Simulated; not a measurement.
LiBr:

```xyz
2
Lattice="0.0000 2.7506 2.7506 2.7506 0.0000 2.7506 2.7506 2.7506 0.0000" Properties=species:S:1:pos:R:3 pbc="T T T"
Br    2.7506    2.7506    2.7506
Li    0.0000    0.0000    0.0000
```

| Item | Value |
| --- | --- |
| Program | unnamed code |
| Task | relaxation of cell and atoms |
| Functional | BLYP |
| Dispersion | D3(BJ)-ATM |
| Potentials or basis | built-in PAW |
| Cutoff | 420 eV (not typed: the program's choice for these potentials) |
| k mesh | 8 × 8 × 8 |
| Occupations | gaussian, width 0.15 eV |
| Spin | spin-orbit coupling, no magnetisation |

At the start: volume 20.81 Å³/atom.

Task: How do energy, volume and symmetry change on relaxing?

Result: It ends after 4 steps and the volume is 19.07 Å³/atom (-8.4 %); space group Fm-3m (No. 225, to 0.05 Å).

The path:
| step | energy change (eV) | largest force (eV/Å) | volume (Å³) |
| --- | --- | --- | --- |
| 1 | 0.0000 | 0.0000 | 41.62 |
| 2 | -0.0296 | 0.0000 | 37.87 |
| 3 | -0.0297 | 0.0000 | 38.15 |
| 4 | -0.0292 | 0.0000 | 38.15 |

Final structure:
```
Br Li
1.0
     0.00000    2.67181    2.67181
     2.67181    0.00000    2.67181
     2.67181    2.67181    0.00000
Br Li
1 1
Direct
  0.50000 0.50000 0.50000
  0.00000 0.00000 0.00000
```

Caveat: the plane-wave basis is chosen anew once the cell has moved, so the energies of steps on either side of that aren't comparable; the PAW data sets come from PBE, with cores solved anew for the run's functional, which leaves a small shift of forces and pressure.

The run behind this (2 atoms in its input) took 10 s of wall time on one thread of Arm Neoverse V1, with a peak memory of 0.36 GiB. Command: `dft run input.yaml --threads 1 --pin off --max-ram 2560MiB --backend cpu --events-out ev --progress --plain --runs-dir out`. The host was shared, so the time is rough. The program was a development build.
